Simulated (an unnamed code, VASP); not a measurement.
**Si23BO48 (B_Si) in two plane-wave programs**

Wanted: the spread between two codes on one cell, functional and k mesh. Of the first pair: The structure shown is the start of the unnamed-code relaxation below; VASP solves that cell, so the two are compared at the walk's first step.

Method: plane waves, with VASP 6.6.1 beside it; r2SCAN, in the unnamed code.

## Step 1: Starting point

The cell holds 72 atoms: 23 Si, 48 O and 1 B. Cell: a = 9.842 Å, b = 9.842 Å, c = 10.833 Å, α = 90.0°, β = 90.0°, γ = 120.0°. It derives from SiO2 (SiO2 (P3_121)). Nearest the centre at fractional (0.266, 0.266, 0.500): B72 at 0.05 Å, O24 at 1.60 Å, O33 at 1.61 Å, O29 at 1.61 Å, O31 at 1.63 Å, Si13 at 3.01 Å, Si5 at 3.02 Å, Si2 at 3.05 Å. The cell carries charge −1.

## Step 2: unnamed code: relaxation, r2SCAN

The unnamed code runs on its PAW soft_1 files.

The two programs are compared at the cell with which this relaxation starts, whose forces are those of its first step.

File input.yaml:

```yaml
crystal:
  lattice:
    - [9.84220413, 0.0, 0.0]
    - [-4.92110207, 8.52359881, 0.0]
    - [0.0, 0.0, 10.83306953]
  atoms:
    - { symbol: Si, position: [0.26551436, 0.26551436, 0.0] }
    - { symbol: Si, position: [0.0, 0.23448564, 0.33333333] }
    - { symbol: Si, position: [0.23448564, 0.0, 0.16666667] }
    - { symbol: O, position: [0.13451903, 0.2066065, 0.39229212] }
    - { symbol: O, position: [0.2933935, 0.42791253, 0.05895878] }
    - { symbol: O, position: [0.07208747, 0.36548097, 0.22562545] }
    - { symbol: O, position: [0.2066065, 0.13451903, 0.10770788] }
    - { symbol: O, position: [0.36548097, 0.07208747, 0.27437455] }
    - { symbol: O, position: [0.42791253, 0.2933935, 0.44104122] }
    - { symbol: B, position: [0.26551436, 0.26551436, 0.5] }
    - { symbol: Si, position: [0.0, 0.23448564, 0.83333333] }
    - { symbol: Si, position: [0.23448564, 0.0, 0.66666667] }
    - { symbol: O, position: [0.13451903, 0.2066065, 0.89229212] }
    - { symbol: O, position: [0.2933935, 0.42791253, 0.55895878] }
    - { symbol: O, position: [0.07208747, 0.36548097, 0.72562545] }
    - { symbol: O, position: [0.2066065, 0.13451903, 0.60770788] }
    - { symbol: O, position: [0.36548097, 0.07208747, 0.77437455] }
    - { symbol: O, position: [0.42791253, 0.2933935, 0.94104122] }
    - { symbol: Si, position: [0.26551436, 0.76551436, 0.0] }
    - { symbol: Si, position: [0.0, 0.73448564, 0.33333333] }
    - { symbol: Si, position: [0.23448564, 0.5, 0.16666667] }
    - { symbol: O, position: [0.13451903, 0.7066065, 0.39229212] }
    - { symbol: O, position: [0.2933935, 0.92791253, 0.05895878] }
    - { symbol: O, position: [0.07208747, 0.86548097, 0.22562545] }
    - { symbol: O, position: [0.2066065, 0.63451903, 0.10770788] }
    - { symbol: O, position: [0.36548097, 0.57208747, 0.27437455] }
    - { symbol: O, position: [0.42791253, 0.7933935, 0.44104122] }
    - { symbol: Si, position: [0.26551436, 0.76551436, 0.5] }
    - { symbol: Si, position: [0.0, 0.73448564, 0.83333333] }
    - { symbol: Si, position: [0.23448564, 0.5, 0.66666667] }
    - { symbol: O, position: [0.13451903, 0.7066065, 0.89229212] }
    - { symbol: O, position: [0.2933935, 0.92791253, 0.55895878] }
    - { symbol: O, position: [0.07208747, 0.86548097, 0.72562545] }
    - { symbol: O, position: [0.2066065, 0.63451903, 0.60770788] }
    - { symbol: O, position: [0.36548097, 0.57208747, 0.77437455] }
    - { symbol: O, position: [0.42791253, 0.7933935, 0.94104122] }
    - { symbol: Si, position: [0.76551436, 0.26551436, 0.0] }
    - { symbol: Si, position: [0.5, 0.23448564, 0.33333333] }
    - { symbol: Si, position: [0.73448564, 0.0, 0.16666667] }
    - { symbol: O, position: [0.63451903, 0.2066065, 0.39229212] }
    - { symbol: O, position: [0.7933935, 0.42791253, 0.05895878] }
    - { symbol: O, position: [0.57208747, 0.36548097, 0.22562545] }
    - { symbol: O, position: [0.7066065, 0.13451903, 0.10770788] }
    - { symbol: O, position: [0.86548097, 0.07208747, 0.27437455] }
    - { symbol: O, position: [0.92791253, 0.2933935, 0.44104122] }
    - { symbol: Si, position: [0.76551436, 0.26551436, 0.5] }
    - { symbol: Si, position: [0.5, 0.23448564, 0.83333333] }
    - { symbol: Si, position: [0.73448564, 0.0, 0.66666667] }
    - { symbol: O, position: [0.63451903, 0.2066065, 0.89229212] }
    - { symbol: O, position: [0.7933935, 0.42791253, 0.55895878] }
    - { symbol: O, position: [0.57208747, 0.36548097, 0.72562545] }
    - { symbol: O, position: [0.7066065, 0.13451903, 0.60770788] }
    - { symbol: O, position: [0.86548097, 0.07208747, 0.77437455] }
    - { symbol: O, position: [0.92791253, 0.2933935, 0.94104122] }
    - { symbol: Si, position: [0.76551436, 0.76551436, 0.0] }
    - { symbol: Si, position: [0.5, 0.73448564, 0.33333333] }
    - { symbol: Si, position: [0.73448564, 0.5, 0.16666667] }
    - { symbol: O, position: [0.63451903, 0.7066065, 0.39229212] }
    - { symbol: O, position: [0.7933935, 0.92791253, 0.05895878] }
    - { symbol: O, position: [0.57208747, 0.86548097, 0.22562545] }
    - { symbol: O, position: [0.7066065, 0.63451903, 0.10770788] }
    - { symbol: O, position: [0.86548097, 0.57208747, 0.27437455] }
    - { symbol: O, position: [0.92791253, 0.7933935, 0.44104122] }
    - { symbol: Si, position: [0.76551436, 0.76551436, 0.5] }
    - { symbol: Si, position: [0.5, 0.73448564, 0.83333333] }
    - { symbol: Si, position: [0.73448564, 0.5, 0.66666667] }
    - { symbol: O, position: [0.63451903, 0.7066065, 0.89229212] }
    - { symbol: O, position: [0.7933935, 0.92791253, 0.55895878] }
    - { symbol: O, position: [0.57208747, 0.86548097, 0.72562545] }
    - { symbol: O, position: [0.7066065, 0.63451903, 0.60770788] }
    - { symbol: O, position: [0.86548097, 0.57208747, 0.77437455] }
    - { symbol: O, position: [0.92791253, 0.7933935, 0.94104122] }
  host:
    repeats: [2, 2, 2]
    atoms:
      - { symbol: Si, position: [0.53102872, 0.53102872, 0.0] }
      - { symbol: Si, position: [0.0, 0.46897128, 0.66666667] }
      # ... 7 more atoms of the perfect host
total_charge: -1
basis:
  ecutwfc: 500
  xc_grid: 2
hamiltonian:
  xc: r2scan
  pseudopotentials: { kind: paw, paw: { folder: soft_1 } }
kpoints:
  mp_grid: { grid: [1, 1, 1], shift: [0.25, 0.25, 0.25] }
scf:
  occupations: { method: fixed }
  max_iter: 80
output:
  forces: true
  charged_corrections:
    epsilon: [2.49, 2.49, 2.52]
    static_epsilon: [4.64, 4.64, 4.86]
    defect_position: [0.265514, 0.265514, 0.5]
relax:
  f_tol: 0.02
  max_steps: 80
  random_displacement: { amplitude: 0.05, seed: 954 }
checkpoint:
  write: "../qm1.relax.run"
  compress: false
  write_wavefunctions: true
  write_every: 100000
```

On the command line:

```bash
dft run input.yaml --threads 8 --pin off --max-ram 22609MiB --backend cpu --events-out ev --progress --plain --runs-dir out
```

Numbers of over 12 decimals in the logs are rounded to 6 here.

What it wrote:

```text
Engine: dft, aarch64-unknown-linux-gnu
Pseudopotentials: kind: paw
Pseudopotential: Si, paw, valence charge 4, recommended cutoff 500 eV (meta_gga), soft_1/Si.paw
Pseudopotential: O, paw, valence charge 6, recommended cutoff 500 eV (meta_gga), soft_1/O.paw
Pseudopotential: B, paw, valence charge 3, recommended cutoff 500 eV (meta_gga), soft_1/B.paw
Functional definition: r2SCAN
  parameter k0 = 0.174
  parameter k1 = 0.065
  parameter a1 = 4.9479
  exchange = r2scan_x(k0 = k0, k1 = k1, a1 = a1)
  correlation = r2scan_c
Crystal: 72 atoms, lattice volume = 908.797 Å³
Basis set: ecut = 500 eV, 23025 PW (Γ), exchange–correlation on 144×144×160 points (8 copies of the dense FFT grid, shifted against one another)
Bands: 264, of which v1, the nominal top of the filled ones, is band 192 counted from 1 (191 counted from 0)
Symmetry: 1 space group operations
k-points: 1
Non-local potential: Si, projectors of the file, l = 0: 2, l = 1: 2, l = 2: 1
Non-local potential: O, projectors of the file, l = 0: 2, l = 1: 2, l = 2: 1
Non-local potential: B, projectors of the file, l = 0: 2, l = 1: 2, l = 2: 1
PAW form: soft (Blöchl's): semilocal exchange-correlation on the pseudo side does not see the compensation charge
PAW frozen core: Si, regenerated for the run's functional (the file was generated under x = pbe(κ = 0.804, μ = 0.219515), c = pbe(β = 0.066725))
PAW frozen core: O, regenerated for the run's functional (the file was generated under x = pbe(κ = 0.804, μ = 0.219515), c = pbe(β = 0.066725))
PAW frozen core: B, regenerated for the run's functional (the file was generated under x = pbe(κ = 0.804, μ = 0.219515), c = pbe(β = 0.066725))
PAW one-centre angular grid: Si, 302 points (default); XC on 160 Gauss nodes
PAW one-centre angular grid: O, 302 points (default); XC on 160 Gauss nodes
PAW one-centre angular grid: B, 302 points (default); XC on 223 of its mesh's 2233 points in the sphere
Initial density: superposition of atomic densities (chi_scale 0.1, normalization cell, long waves kept (reshape's long-wave potential 0.11 eV rms))
Initial wavefunctions: pseudopotential atomic-orbital guess
Functional: x = r2scan, c = r2scan; τ floored in thin density (d = 2e-4 eV/Å³)
SCF iter   1: F=—  HF=-42253.575972 eV  |F-HF|=—  |Δ(HF+E_count)|=         —  Δρ=1.25e-1  dr2=1.31e2  dr2_τ=1.57e1  ethr=3.10e-3  ⟨swp⟩=5.0  Hψ=859  notcnv=0  defer=70
preconditioner: auto → Resta (q_TF=auto, 2.363 Å⁻¹)  ε∞=2.6  [insulator: Δε(μ)=7.264 eV  Ē_g=19.128 eV  n_scr=212 (ndim 8)  ℏωp=24.1 eV  f_vac=0.005  ε∞_Penn≈2.6]
SCF iter   2: F=—  HF=-42224.618492 eV  |F-HF|=—  |Δ(HF+E_count)|=    2.90e1  Δρ=4.36e-2  dr2=8.38e0  dr2_τ=2.72e0  ethr=3.10e-3  ⟨swp⟩=3.0  Hψ=616  notcnv=0  defer=68
SCF iter   3: F=—  HF=-42227.497711 eV  |F-HF|=—  |Δ(HF+E_count)|=    2.88e0  Δρ=2.14e-2  dr2=2.24e0  dr2_τ=1.63e-1  ethr=2.18e-3  ⟨swp⟩=2.0  Hψ=200  notcnv=0  defer=69
SCF iter   4: F=—  HF=-42227.995938 eV  |F-HF|=—  |Δ(HF+E_count)|=   4.98e-1  Δρ=2.57e-3  dr2=4.02e-2  dr2_τ=5.92e-3  ethr=5.84e-4  ⟨swp⟩=4.0  Hψ=469  notcnv=0  defer=70
SCF iter   5: F=—  HF=-42228.000352 eV  |F-HF|=—  |Δ(HF+E_count)|=   4.41e-3  Δρ=1.11e-3  dr2=7.45e-3  dr2_τ=1.12e-3  ethr=1.05e-5  ⟨swp⟩=3.0  Hψ=389  notcnv=0  defer=70
SCF iter   6: F=—  HF=-42228.002872 eV  |F-HF|=—  |Δ(HF+E_count)|=   2.52e-3  Δρ=3.79e-4  dr2=9.93e-4  dr2_τ=7.71e-5  ethr=1.94e-6  ⟨swp⟩=2.0  Hψ=419  notcnv=0  defer=70
SCF iter   7: F=—  HF=-42228.003324 eV  |F-HF|=—  |Δ(HF+E_count)|=   4.52e-4  Δρ=1.37e-4  dr2=1.37e-4  dr2_τ=1.18e-5  ethr=2.59e-7  ⟨swp⟩=2.0  Hψ=344  notcnv=0  defer=70
SCF iter   8: F=—  HF=-42228.003344 eV  |F-HF|=—  |Δ(HF+E_count)|=   1.96e-5  Δρ=3.43e-5  dr2=1.04e-5  dr2_τ=7.05e-7  ethr=3.58e-8  ⟨swp⟩=3.0  Hψ=346  notcnv=0  defer=70
SCF iter   9: F=-42228.003346 eV  HF=-42228.003347 eV  |F-HF|=6.05e-7  |Δ(HF+E_count)|=   3.03e-6  Δρ=1.24e-5  dr2=1.06e-6  dr2_τ=1.34e-7  ethr=2.60e-9  ⟨swp⟩=4.0  Hψ=796  notcnv=0
SCF 1 converged in 9 iterations: F = -42228.003346 eV  dr2 = 1.06e-6
  greatest PAW one-centre occupation: 0.874 electrons in one spin orbital (limit 2), on the O atom at site 62 (counted from 0), in its partial waves of l = 0
relax step   1: F+E_penalty+E_count = -42228.00334628 eV  Δ(F+E_penalty+E_count) = +0.000e0 eV  max|allowed force component| = 4.833e0 eV/Å  Δτ_max = 0.0000 Å  (9 SCF iters, dr2 threshold 1.00e-5 eV, accepted)
Initial density: handed on by an earlier stage of this run
Initial wavefunctions: those handed on with the density
iter 1 solved again at ethr=1.54e-4 eV; its pass at ethr=3.10e-3 eV (dr2=5.90e-1 eV) is discarded
SCF iter   1: F=—  HF=-42230.856163 eV  |F-HF|=—  |Δ(HF+E_count)|=         —  Δρ=9.08e-3  dr2=6.13e-1  dr2_τ=2.59e0  ethr=1.54e-4  ⟨swp⟩=2.0  Hψ=878  notcnv=0  defer=70
preconditioner: auto → Resta (q_TF=auto, 2.363 Å⁻¹)  ε∞=2.8  [insulator: Δε(μ)=5.879 eV  Ē_g=17.987 eV  n_scr=212 (ndim 8)  ℏωp=24.1 eV  f_vac=0.110  ε∞_Penn≈2.8]
[...]
--- Band table (eV) ---
  k-point 0: bands = [... 188 lower, 2.1028, 2.6120, 2.6234, 2.8310, 9.2975, 9.9762, 10.0447, 10.2499, ... 68 higher]
--- Relaxed structure (6 steps of the walk, 6 accepted, 0 SCFs on fresh bases) ---
  F+E_penalty+E_count = -42232.53269007 eV   max|allowed force component| = 1.796e-2 eV/Å
  atoms:
    - { symbol: Si, position: [0.261096, 0.261443, -0.000740701] }
    - { symbol: Si, position: [0.010804, 0.233650, 0.341046] }
    - { symbol: Si, position: [0.236490, -0.00208556, 0.167249] }
    - { symbol: O, position: [0.142890, 0.207720, 0.400524] }
    - { symbol: O, position: [0.291141, 0.423162, 0.060673] }
    - { symbol: O, position: [0.076564, 0.366495, 0.232179] }
    - { symbol: O, position: [0.203996, 0.127199, 0.103831] }
    - { symbol: O, position: [0.365054, 0.074205, 0.274843] }
    - { symbol: O, position: [0.411372, 0.288147, 0.448165] }
    - { symbol: B, position: [0.261974, 0.262338, 0.499344] }
    - { symbol: Si, position: [-0.00246532, 0.236876, 0.831361] }
    - { symbol: Si, position: [0.233274, 0.011118, 0.657457] }
    - { symbol: O, position: [0.126836, 0.204346, 0.894709] }
    - { symbol: O, position: [0.287776, 0.411664, 0.550669] }
    - { symbol: O, position: [0.073803, 0.365584, 0.723866] }
    - { symbol: O, position: [0.207164, 0.143103, 0.598054] }
    - { symbol: O, position: [0.366209, 0.076942, 0.766256] }
    - { symbol: O, position: [0.422787, 0.291434, 0.937834] }
    - { symbol: Si, position: [0.265549, 0.763135, -0.00167428] }
    - { symbol: Si, position: [-0.000601191, 0.732198, 0.332823] }
    - { symbol: Si, position: [0.233943, 0.498572, 0.167238] }
    - { symbol: O, position: [0.131655, 0.701370, 0.392207] }
    - { symbol: O, position: [0.299676, 0.925388, 0.062188] }
    - { symbol: O, position: [0.073261, 0.860463, 0.223377] }
    - { symbol: O, position: [0.200368, 0.627304, 0.102682] }
    - { symbol: O, position: [0.370991, 0.580662, 0.268738] }
    - { symbol: O, position: [0.428479, 0.797991, 0.438061] }
    - { symbol: Si, position: [0.264375, 0.762902, 0.499700] }
    - { symbol: Si, position: [0.00455722, 0.744516, 0.829895] }
    - { symbol: Si, position: [0.237785, 0.488321, 0.656735] }
    - { symbol: O, position: [0.138533, 0.716117, 0.889134] }
    - { symbol: O, position: [0.286406, 0.922718, 0.558046] }
    - { symbol: O, position: [0.072980, 0.877805, 0.724657] }
    - { symbol: O, position: [0.212664, 0.629034, 0.603568] }
    - { symbol: O, position: [0.369127, 0.565097, 0.766944] }
    - { symbol: O, position: [0.424480, 0.783576, 0.938078] }
    - { symbol: Si, position: [0.762647, 0.265677, 0.000340891] }
    - { symbol: Si, position: [0.487876, 0.238181, 0.341947] }
    - { symbol: Si, position: [0.744208, 0.0047271, 0.168682] }
[...]
- { symbol: Si, position: [0.762563, 0.264757, 0.498791] }
    - { symbol: Si, position: [0.498249, 0.234234, 0.831313] }
    - { symbol: Si, position: [0.731892, -0.000216205, 0.665722] }
[...]
- { symbol: Si, position: [0.765441, 0.765708, -0.000741863] }
    - { symbol: Si, position: [0.502946, 0.739302, 0.332541] }
    - { symbol: Si, position: [0.726916, 0.498108, 0.169745] }
[...]
- { symbol: O, position: [0.861786, 0.570719, 0.274781] }
    - { symbol: O, position: [0.928685, 0.794287, 0.439310] }
    - { symbol: Si, position: [0.767265, 0.767557, 0.499330] }
    - { symbol: Si, position: [0.497865, 0.727400, 0.828878] }
    - { symbol: Si, position: [0.739141, 0.503296, 0.666088] }
    - { symbol: O, position: [0.635503, 0.705713, 0.890544] }
    - { symbol: O, position: [0.793932, 0.929004, 0.559251] }
    - { symbol: O, position: [0.570393, 0.862190, 0.723774] }
    - { symbol: O, position: [0.709195, 0.636067, 0.606356] }
    - { symbol: O, position: [0.873100, 0.580625, 0.771032] }
    - { symbol: O, position: [0.928408, 0.795015, 0.940668] }
```

Run time: 73 s. Hardware: 8 threads of Arm Neoverse V2, shared host; peak memory 2.2 GiB.

[end of part 1 of 2]

[Lines on the potential files, build, host, timing and source positions are cut from VASP's logs without a mark.]

[Logs are printed without paths, hosts, clocks, repeated set-up lines and the standing remarks that a program may print on its own settings, such as how far it seeks lower states.]

[Hosts, paths, dates, database ids (printed as entryN), source tags and the programs' standing remarks are cut or masked in the printed files.]

[VASP runs that did not converge can be left out without a line of their own.]
